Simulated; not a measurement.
## SrClF: input, output and frames of a trajectory

All numbers below come from DFT PBEsol, scalar-relativistic, plane waves, PAW. Cutoff 420 eV, shifted (0.5, 0.5, 0.5 steps) 2×2×2 k-points, Fermi–Dirac smearing of 0.1 eV. The mesh is coarse. No spin polarisation.

18 atoms, starting at 1.04 times the perfect crystal's volume (space group P4/nmm, the cell as given, not relaxed at this level); constant energy, velocities drawn at 1200 K, fixed cell; 28 steps of 2 fs. The run is short and not equilibrated.

The calculation finished and met its thresholds.

Time: 2.3 min on 4 threads of Arm Neoverse N1, with other jobs on the host, peak memory 0.97 GiB.

Command:
```bash
dft run input.yaml --threads 4 --pin off --max-ram 5120MiB --backend cpu --events-out ev --progress --plain --runs-dir out
```

Input:
```yaml
crystal:
  lattice:
    - [-4.1801943842, 4.1801943842, 0.0]
    - [0.0, 0.0, -7.0494618158]
    - [-4.1801943842, -8.3603887684, 0.0]
  atoms:
    - { symbol: Sr, position: [0.0, 0.7985, 0.5] }
    - { symbol: Sr, position: [0.3333333333, 0.7985, 0.1666666667] }
    - { symbol: Sr, position: [0.6666666667, 0.7985, 0.8333333333] }
    - { symbol: Sr, position: [0.5, 0.2015, 0.5] }
    - { symbol: Sr, position: [0.8333333333, 0.2015, 0.1666666667] }
    - { symbol: Sr, position: [0.1666666667, 0.2015, 0.8333333333] }
    - { symbol: Cl, position: [0.0, 0.3571, 0.5] }
    - { symbol: Cl, position: [0.3333333333, 0.3571, 0.1666666667] }
    - { symbol: Cl, position: [0.6666666667, 0.3571, 0.8333333333] }
    - { symbol: Cl, position: [0.5, 0.6429, 0.5] }
    - { symbol: Cl, position: [0.8333333333, 0.6429, 0.1666666667] }
    - { symbol: Cl, position: [0.1666666667, 0.6429, 0.8333333333] }
    - { symbol: F, position: [0.3333333333, 0.0, 0.6666666667] }
    - { symbol: F, position: [0.6666666667, 0.0, 0.3333333333] }
    - { symbol: F, position: [0.0, 0.0, 0.0] }
    - { symbol: F, position: [0.1666666667, 0.0, 0.3333333333] }
    - { symbol: F, position: [0.5, 0.0, 0.0] }
    - { symbol: F, position: [0.8333333333, 0.0, 0.6666666667] }
basis:
  ecutwfc: 420
kpoints:
  mp_grid: { grid: [2, 2, 2], shift: [0.5, 0.5, 0.5] }
hamiltonian:
  xc: pbesol
scf:
  occupations: { method: fermi_dirac, width: 0.1034 }
  lower_state_search: "off"
  convergence: { dr2_threshold: 1.0e-07 }
output:
  forces: true
  stress: true
md:
  timestep: 2.0
  n_steps: 28
  ensemble: nve
  temperature: 1200.0
  initial_velocities: maxwell_boltzmann
  seed: 53953
```

Output (its end):
```
...
Free energy (F): -32161.264494 eV
Harris-Foulkes:  -32161.264494 eV  (|F-HF|=2.04e-8)
Internal energy: -32161.264494 eV  (E = F + TS)
E sigma→0 (E₀):  -32161.264494 eV
Fermi energy:    7.286302 eV
--- Per-component energies (eV) ---
  E_band       = -797.667119
  E_kinetic    = 3678.742073
  E_local      = -9471.634259  (includes V_loc(G=0)·N_el)
  E_nonlocal   = 1836.346349
  E_hartree    = 3051.483337
  E_xc         = -2144.757121
  E_vxc        = -2315.279328  (∫ρ·V_xc dr)
  E_paw        = -20879.715106  (= ΣΔE_a)
  E_vpaw       = -628.818987  (= ΣTr[D̂ρ^β])
  E_aug_tail   = 0.012753  (compensation charges beyond the density's cutoff)
  E_ewald      = -8233.273852
  E_core_change = 1.531333  (= ΣΔE_core)
  E_smearing   = -0.000000  (= −TS)
  E_closure    = -0.000000  (closes the sum)
  Σ components = -32161.264494   (vs F -32161.264494, Δ=0.00e0)
--- Forces (eV/Å), atoms counted from 1 ---
  atom   1  Sr    -0.09068219    -0.64124091    -0.60932743
  atom   2  Sr    -0.06883548    -0.66914537    -0.37122728
  atom   3  Sr     0.34372362     0.54246937     0.89105729
  atom   4  Sr    -0.86580656     0.45418140     0.88064791
  atom   5  Sr     0.41212412    -1.19132578    -0.53632088
  atom   6  Sr     0.02304717    -0.22171377     0.40953639
  atom   7  Cl     0.60812301     0.12363801    -0.27227587
  atom   8  Cl    -0.25252498    -0.96505813    -0.29931795
  atom   9  Cl    -0.36478719     0.06159473     0.19634640
  atom  10  Cl     0.56834772     0.20921731     0.49124541
  atom  11  Cl    -0.39885847     0.50232135     0.26421232
  atom  12  Cl    -0.07676077     0.31354991    -0.44998803
  atom  13  F      0.54200937    -0.08136949    -0.63244426
  atom  14  F     -0.03123329     0.15851370    -0.40781049
  atom  15  F     -0.54270848     0.60638666     0.00445766
  atom  16  F     -0.19524544     0.17242620     0.18048010
  atom  17  F      0.10985777     0.96740907     0.37917822
  atom  18  F      0.28019251    -0.34175471    -0.11858516
  max |Σ_I F_I| component: 1.36e-4 eV/Å
--- Stress (GPa, compression-positive) ---
       -0.542860      -0.117799      -0.102516
       -0.117799      -1.357327       0.287588
       -0.102516       0.287588      -1.214732
  P = ⅓ Tr σ = -1.0383 GPa (-10.383 kbar)
--- MD trajectory: 28 steps, t = 0.0 → 56.0 fs ---
  final state: T = 481.9 K   F+E_penalty+E_count = -32161.26449378 eV   E_kin = 1.059037 eV
  conserved energy: peak-to-peak 3.034e-3 eV (1.686e-4 eV/atom) over 56.0 fs
```

Frames along the run (Å, eV/Å; dE is the potential energy from the first frame):

```xyz
18
Lattice="-4.180 4.180 0.000 0.000 0.000 -7.049 -4.180 -8.360 0.000" Properties=species:S:1:pos:R:3:forces:R:3 pbc="T T T" time_fs=0.00 dE_eV=0.0000 T_K=1200
Sr   -2.090   -4.180   -5.629    0.000    0.000   -0.218
Sr   -2.090    0.000   -5.629    0.000    0.000   -0.218
Sr   -6.270   -4.180   -5.629    0.000    0.000   -0.218
Sr   -4.180   -2.090   -1.420    0.000    0.000    0.218
Sr   -4.180    2.090   -1.420    0.000    0.000    0.218
Sr   -4.180   -6.270   -1.420    0.000    0.000    0.218
Cl   -2.090   -4.180   -2.517    0.000    0.000    0.037
Cl   -2.090    0.000   -2.517    0.000    0.000    0.037
Cl   -6.270   -4.180   -2.517    0.000    0.000    0.037
Cl   -4.180   -2.090   -4.532    0.000    0.000   -0.037
Cl   -4.180    2.090   -4.532    0.000    0.000   -0.037
Cl   -4.180   -6.270   -4.532    0.000    0.000   -0.037
F    -4.180   -4.180    0.000    0.000    0.000    0.000
F    -4.180    0.000    0.000    0.000    0.000    0.000
F     0.000    0.000    0.000    0.000    0.000    0.000
F    -2.090   -2.090    0.000    0.000    0.000    0.000
F    -2.090    2.090    0.000    0.000    0.000    0.000
F    -6.270   -2.090    0.000    0.000    0.000    0.000
18
Lattice="-4.180 4.180 0.000 0.000 0.000 -7.049 -4.180 -8.360 0.000" Properties=species:S:1:pos:R:3:forces:R:3 pbc="T T T" time_fs=6.00 dE_eV=0.1191 T_K=1146
Sr   -2.092   -4.162   -5.612   -0.041   -0.151   -0.307
Sr   -2.094    0.015   -5.613    0.008   -0.126   -0.251
Sr   -6.284   -4.196   -5.659    0.087    0.119   -0.170
Sr   -4.140   -2.097   -1.454   -0.253    0.050    0.346
Sr   -4.187    2.110   -1.411    0.024   -0.123    0.209
Sr   -4.182   -6.264   -1.423    0.067    0.011    0.172
Cl   -2.124   -4.197   -2.506    0.107    0.085   -0.002
Cl   -2.083    0.064   -2.474   -0.043   -0.245   -0.178
Cl   -6.235   -4.183   -2.518   -0.052   -0.025    0.074
Cl   -4.215   -2.098   -4.555    0.080    0.041    0.075
Cl   -4.164    2.062   -4.533   -0.051    0.090   -0.061
Cl   -4.166   -6.321   -4.496   -0.060    0.057   -0.141
F    -4.180   -4.167    0.045   -0.133   -0.018   -0.095
F    -4.145   -0.032    0.037   -0.210    0.132   -0.114
F     0.011    0.019    0.002    0.036   -0.246    0.023
F    -2.145   -2.097   -0.034    0.312    0.008    0.115
F    -2.069    1.969   -0.077   -0.135    0.452    0.294
F    -6.348   -2.056    0.005    0.259   -0.109    0.010
18
Lattice="-4.180 4.180 0.000 0.000 0.000 -7.049 -4.180 -8.360 0.000" Properties=species:S:1:pos:R:3:forces:R:3 pbc="T T T" time_fs=10.00 dE_eV=0.3123 T_K=1058
Sr   -2.093   -4.151   -5.601   -0.071   -0.246   -0.358
Sr   -2.097    0.025   -5.602    0.023   -0.211   -0.247
Sr   -6.293   -4.206   -5.679    0.144    0.225   -0.103
Sr   -4.114   -2.102   -1.475   -0.411    0.087    0.375
Sr   -4.191    2.124   -1.405    0.038   -0.187    0.189
Sr   -4.183   -6.259   -1.424    0.111    0.022    0.126
Cl   -2.147   -4.207   -2.498    0.179    0.135   -0.035
Cl   -2.078    0.105   -2.446   -0.079   -0.432   -0.349
Cl   -6.211   -4.185   -2.517   -0.088   -0.041    0.104
Cl   -4.237   -2.104   -4.571    0.130    0.066    0.144
Cl   -4.154    2.043   -4.535   -0.084    0.149   -0.071
Cl   -4.157   -6.354   -4.472   -0.089    0.087   -0.210
F    -4.182   -4.158    0.075   -0.207   -0.034   -0.159
F    -4.123   -0.052    0.060   -0.347    0.207   -0.180
F     0.019    0.029    0.004    0.049   -0.393    0.029
F    -2.178   -2.102   -0.055    0.533    0.005    0.203
F    -2.056    1.892   -0.126   -0.234    0.730    0.491
F    -6.397   -2.034    0.009    0.402   -0.168    0.050
18
Lattice="-4.180 4.180 0.000 0.000 0.000 -7.049 -4.180 -8.360 0.000" Properties=species:S:1:pos:R:3:forces:R:3 pbc="T T T" time_fs=16.00 dE_eV=0.7267 T_K=870
Sr   -2.095   -4.134   -5.585   -0.116   -0.377   -0.424
Sr   -2.101    0.039   -5.587    0.053   -0.329   -0.217
Sr   -6.306   -4.220   -5.709    0.229    0.390    0.030
Sr   -4.076   -2.108   -1.506   -0.648    0.146    0.360
Sr   -4.198    2.143   -1.394    0.060   -0.263    0.142
Sr   -4.184   -6.253   -1.426    0.163    0.039    0.052
Cl   -2.178   -4.222   -2.487    0.288    0.196   -0.091
Cl   -2.072    0.163   -2.407   -0.140   -0.752   -0.658
Cl   -6.177   -4.188   -2.516   -0.141   -0.061    0.152
Cl   -4.270   -2.111   -4.592    0.200    0.102    0.242
Cl   -4.140    2.016   -4.537   -0.134    0.235   -0.073
Cl   -4.144   -6.404   -4.438   -0.118    0.123   -0.310
F    -4.187   -4.146    0.116   -0.282   -0.059   -0.254
F    -4.096   -0.079    0.092   -0.527    0.297   -0.266
F     0.032    0.039    0.007    0.044   -0.565    0.020
F    -2.219   -2.108   -0.084    0.855   -0.006    0.346
F    -2.041    1.789   -0.192   -0.368    1.121    0.815
F    -6.464   -2.004    0.016    0.583   -0.237    0.135
18
Lattice="-4.180 4.180 0.000 0.000 0.000 -7.049 -4.180 -8.360 0.000" Properties=species:S:1:pos:R:3:forces:R:3 pbc="T T T" time_fs=20.00 dE_eV=1.0459 T_K=725
Sr   -2.096   -4.124   -5.576   -0.143   -0.453   -0.461
Sr   -2.104    0.048   -5.578    0.075   -0.397   -0.192
Sr   -6.314   -4.229   -5.729    0.284    0.488    0.133
Sr   -4.052   -2.112   -1.526   -0.797    0.189    0.331
Sr   -4.202    2.155   -1.387    0.074   -0.308    0.104
Sr   -4.184   -6.248   -1.427    0.183    0.045    0.011
Cl   -2.198   -4.230   -2.480    0.357    0.225   -0.130
Cl   -2.068    0.198   -2.384   -0.185   -0.983   -0.895
Cl   -6.154   -4.191   -2.514   -0.175   -0.069    0.184
Cl   -4.291   -2.116   -4.605    0.244    0.124    0.301
Cl   -4.130    2.000   -4.539   -0.168    0.290   -0.066
Cl   -4.136   -6.436   -4.417   -0.127    0.143   -0.371
F    -4.193   -4.138    0.141   -0.301   -0.076   -0.316
F    -4.083   -0.094    0.111   -0.619    0.340   -0.313
F     0.040    0.039    0.009    0.018   -0.635   -0.002
F    -2.239   -2.113   -0.100    1.035   -0.013    0.435
F    -2.034    1.731   -0.227   -0.431    1.361    1.051
F    -6.503   -1.986    0.021    0.678   -0.270    0.193
18
Lattice="-4.180 4.180 0.000 0.000 0.000 -7.049 -4.180 -8.360 0.000" Properties=species:S:1:pos:R:3:forces:R:3 pbc="T T T" time_fs=26.00 dE_eV=1.5016 T_K=518
Sr   -2.099   -4.110   -5.564   -0.175   -0.547   -0.508
Sr   -2.107    0.060   -5.564    0.097   -0.486   -0.162
Sr   -6.325   -4.240   -5.759    0.363    0.600    0.302
Sr   -4.019   -2.117   -1.554   -0.975    0.257    0.306
Sr   -4.208    2.173   -1.376    0.094   -0.379    0.043
Sr   -4.184   -6.241   -1.428    0.182    0.039   -0.018
Cl   -2.225   -4.242   -2.471    0.451    0.249   -0.186
Cl   -2.065    0.241   -2.358   -0.248   -1.310   -1.240
Cl   -6.122   -4.195   -2.510   -0.221   -0.072    0.226
Cl   -4.321   -2.121   -4.623    0.306    0.157    0.381
Cl   -4.118    1.978   -4.542   -0.217    0.365   -0.039
Cl   -4.125   -6.483   -4.389   -0.131    0.168   -0.449
F    -4.207   -4.127    0.174   -0.273   -0.100   -0.407
F    -4.073   -0.111    0.134   -0.696    0.375   -0.370
F     0.054    0.031    0.012   -0.064   -0.657   -0.056
F    -2.252   -2.120   -0.117    1.198   -0.015    0.529
F    -2.030    1.665   -0.264   -0.461    1.662    1.389
F    -6.552   -1.963    0.033    0.771   -0.306    0.260
18
Lattice="-4.180 4.180 0.000 0.000 0.000 -7.049 -4.180 -8.360 0.000" Properties=species:S:1:pos:R:3:forces:R:3 pbc="T T T" time_fs=30.00 dE_eV=1.7363 T_K=411
Sr   -2.102   -4.102   -5.557   -0.189   -0.595   -0.535
Sr   -2.110    0.067   -5.556    0.100   -0.538   -0.155
Sr   -6.332   -4.247   -5.779    0.410    0.646    0.418
Sr   -3.999   -2.120   -1.573   -1.044    0.303    0.324
Sr   -4.212    2.184   -1.368    0.110   -0.437    0.001
Sr   -4.184   -6.236   -1.429    0.165    0.019   -0.009
Cl   -2.240   -4.248   -2.465    0.506    0.253   -0.219
Cl   -2.063    0.264   -2.347   -0.283   -1.473   -1.404
Cl   -6.102   -4.199   -2.507   -0.248   -0.067    0.248
Cl   -4.338   -2.124   -4.632    0.345    0.176    0.427
Cl   -4.111    1.965   -4.545   -0.250    0.410   -0.012
Cl   -4.119   -6.514   -4.373   -0.127    0.184   -0.489
F    -4.219   -4.121    0.192   -0.216   -0.112   -0.466
F    -4.073   -0.118    0.146   -0.700    0.379   -0.398
F     0.062    0.018    0.014   -0.145   -0.614   -0.103
F    -2.249   -2.125   -0.123    1.209   -0.007    0.546
F    -2.033    1.638   -0.275   -0.437    1.797    1.545
F    -6.576   -1.951    0.043    0.793   -0.324    0.281
18
Lattice="-4.180 4.180 0.000 0.000 0.000 -7.049 -4.180 -8.360 0.000" Properties=species:S:1:pos:R:3:forces:R:3 pbc="T T T" time_fs=36.00 dE_eV=1.9209 T_K=327
Sr   -2.106   -4.092   -5.548   -0.192   -0.643   -0.569
Sr   -2.113    0.075   -5.543    0.083   -0.608   -0.168
Sr   -6.341   -4.254   -5.806    0.462    0.672    0.586
Sr   -3.972   -2.124   -1.599   -1.064    0.367    0.417
Sr   -4.217    2.199   -1.357    0.143   -0.551   -0.070
Sr   -4.183   -6.229   -1.430    0.122   -0.031    0.050
Cl   -2.259   -4.255   -2.459    0.571    0.242   -0.259
Cl   -2.064    0.285   -2.342   -0.313   -1.570   -1.444
Cl   -6.074   -4.204   -2.499   -0.281   -0.049    0.267
Cl   -4.362   -2.127   -4.643    0.403    0.201    0.484
Cl   -4.103    1.949   -4.549   -0.297    0.465    0.042
Cl   -4.110   -6.558   -4.352   -0.116    0.207   -0.528
F    -4.241   -4.114    0.211   -0.076   -0.123   -0.548
F    -4.084   -0.124    0.158   -0.637    0.356   -0.424
F     0.072   -0.010    0.014   -0.290   -0.464   -0.169
F    -2.225   -2.132   -0.124    1.069    0.020    0.498
F    -2.043    1.625   -0.268   -0.346    1.853    1.571
F    -6.601   -1.938    0.063    0.760   -0.344    0.263
18
Lattice="-4.180 4.180 0.000 0.000 0.000 -7.049 -4.180 -8.360 0.000" Properties=species:S:1:pos:R:3:forces:R:3 pbc="T T T" time_fs=40.00 dE_eV=1.9295 T_K=323
Sr   -2.109   -4.086   -5.543   -0.184   -0.661   -0.588
Sr   -2.114    0.079   -5.535    0.058   -0.648   -0.192
Sr   -6.345   -4.258   -5.823    0.477    0.662    0.686
Sr   -3.957   -2.125   -1.616   -1.035    0.404    0.513
Sr   -4.221    2.207   -1.349    0.176   -0.649   -0.128
Sr   -4.182   -6.225   -1.431    0.089   -0.074    0.115
Cl   -2.268   -4.258   -2.457    0.601    0.225   -0.276
Cl   -2.066    0.291   -2.347   -0.318   -1.528   -1.315
Cl   -6.057   -4.208   -2.492   -0.300   -0.031    0.270
Cl   -4.376   -2.128   -4.647    0.441    0.212    0.511
Cl   -4.099    1.940   -4.551   -0.325    0.493    0.084
Cl   -4.105   -6.586   -4.342   -0.107    0.224   -0.539
F    -4.256   -4.111    0.219    0.045   -0.124   -0.595
F    -4.098   -0.124    0.162   -0.554    0.326   -0.433
F     0.076   -0.033    0.013   -0.387   -0.311   -0.195
F    -2.199   -2.137   -0.119    0.884    0.047    0.429
F    -2.053    1.634   -0.247   -0.260    1.787    1.433
F    -6.610   -1.933    0.078    0.697   -0.354    0.219
18
Lattice="-4.180 4.180 0.000 0.000 0.000 -7.049 -4.180 -8.360 0.000" Properties=species:S:1:pos:R:3:forces:R:3 pbc="T T T" time_fs=46.00 dE_eV=1.8249 T_K=370
Sr   -2.114   -4.080   -5.538   -0.158   -0.669   -0.606
Sr   -2.117    0.083   -5.524    0.010   -0.689   -0.246
Sr   -6.351   -4.261   -5.847    0.461    0.618    0.802
Sr   -3.937   -2.126   -1.639   -0.964    0.444    0.672
Sr   -4.225    2.218   -1.339    0.244   -0.833   -0.246
Sr   -4.180   -6.218   -1.432    0.047   -0.140    0.231
Cl   -2.278   -4.262   -2.455    0.625    0.190   -0.288
Cl   -2.072    0.287   -2.364   -0.306   -1.350   -0.958
Cl   -6.033   -4.214   -2.480   -0.324    0.003    0.258
Cl   -4.393   -2.128   -4.650    0.495    0.221    0.529
Cl   -4.096    1.932   -4.554   -0.362    0.517    0.153
Cl   -4.098   -6.627   -4.330   -0.092    0.253   -0.529
F    -4.277   -4.107    0.221    0.247   -0.117   -0.644
F    -4.127   -0.120    0.160   -0.382    0.267   -0.433
F     0.075   -0.072    0.009   -0.500   -0.011   -0.181
F    -2.146   -2.143   -0.106    0.515    0.096    0.311
F    -2.072    1.676   -0.195   -0.114    1.563    1.065
F    -6.612   -1.931    0.105    0.557   -0.363    0.112
18
Lattice="-4.180 4.180 0.000 0.000 0.000 -7.049 -4.180 -8.360 0.000" Properties=species:S:1:pos:R:3:forces:R:3 pbc="T T T" time_fs=50.00 dE_eV=1.7218 T_K=417
Sr   -2.118   -4.078   -5.536   -0.133   -0.663   -0.611
Sr   -2.119    0.085   -5.517   -0.024   -0.697   -0.292
Sr   -6.354   -4.261   -5.860    0.423    0.580    0.851
Sr   -3.926   -2.126   -1.653   -0.917    0.457    0.768
Sr   -4.227    2.223   -1.332    0.304   -0.975   -0.351
Sr   -4.179   -6.214   -1.432    0.029   -0.179    0.309
Cl   -2.281   -4.263   -2.455    0.626    0.164   -0.287
Cl   -2.077    0.277   -2.381   -0.289   -1.196   -0.681
Cl   -6.020   -4.218   -2.470   -0.340    0.027    0.239
Cl   -4.402   -2.126   -4.648    0.527    0.220    0.525
Cl   -4.095    1.930   -4.555   -0.380    0.520    0.199
Cl   -4.094   -6.653   -4.325   -0.084    0.276   -0.507
F    -4.289   -4.106    0.216    0.379   -0.106   -0.656
F    -4.151   -0.114    0.155   -0.246    0.224   -0.427
F     0.070   -0.099    0.004   -0.541    0.226   -0.128
F    -2.106   -2.147   -0.094    0.235    0.128    0.243
F    -2.086    1.720   -0.149   -0.017    1.355    0.781
F    -6.608   -1.933    0.124    0.447   -0.361    0.023
18
Lattice="-4.180 4.180 0.000 0.000 0.000 -7.049 -4.180 -8.360 0.000" Properties=species:S:1:pos:R:3:forces:R:3 pbc="T T T" time_fs=56.00 dE_eV=1.5791 T_K=482
Sr   -2.124   -4.077   -5.535   -0.091   -0.641   -0.609
Sr   -2.121    0.084   -5.508   -0.069   -0.669   -0.371
Sr   -6.356   -4.260   -5.878    0.344    0.542    0.891
Sr   -3.913   -2.124   -1.672   -0.866    0.454    0.881
Sr   -4.230    2.228   -1.323    0.412   -1.191   -0.536
Sr   -4.176   -6.208   -1.431    0.023   -0.222    0.410
Cl   -2.280   -4.263   -2.458    0.608    0.124   -0.272
Cl   -2.088    0.253   -2.411   -0.253   -0.965   -0.299
Cl   -6.002   -4.224   -2.454   -0.365    0.062    0.196
Cl   -4.411   -2.122   -4.642    0.568    0.209    0.491
Cl   -4.098    1.930   -4.555   -0.399    0.502    0.264
Cl   -4.088   -6.689   -4.321   -0.077    0.314   -0.450
F    -4.302   -4.106    0.199    0.542   -0.081   -0.632
F    -4.189   -0.102    0.141   -0.031    0.159   -0.408
F     0.054   -0.135   -0.006   -0.543    0.606    0.004
F    -2.042   -2.149   -0.073   -0.195    0.172    0.180
F    -2.107    1.806   -0.068    0.110    0.967    0.379
F    -6.596   -1.942    0.153    0.280   -0.342   -0.119
```